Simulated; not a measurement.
A plane-wave DFT run (scalar-relativistic PAW potentials unless the input names others): input and command.

```yaml
crystal:
  lattice:
    - [2.9004352003, 0.0, 0.0]
    - [-1.4502176001, 2.5118505655, 0.0]
    - [0.0, 0.0, 4.5909904468]
  atoms:
    - { symbol: Ti, position: [0.3141059589, 0.6525912517, 0.25] }
    - { symbol: Ti, position: [0.6858940411, 0.3474087483, 0.75] }
basis:
  ecutwfc: 420
kpoints:
  mp_grid: { grid: [24, 24, 14] }
hamiltonian:
  xc: pbesol
scf:
  max_iter: 80
output:
  forces: true
  eigenvalues: true
  stress: true
```

```bash
dft run input.yaml --threads 2 --pin off --max-ram 5120MiB --backend cpu --events-out ev --progress --plain --runs-dir out
```

Question: Will this input run?

Answer: The program refuses it, because of no occupation method (scf.occupations: {"method": "gaussian", "width": 0.15} → not typed). With the sound run's settings it is accepted.

Abridged log:
```
Error: YAML parse error: `scf.occupations.method` is required: fixed only where the cell keeps a band gap throughout the run, explicit beside scf.occupations.values (under evaluate: without them), else a smearing such as fermi_dirac (scf.occupations.width is optional; its entry in the input reference gives the default)
```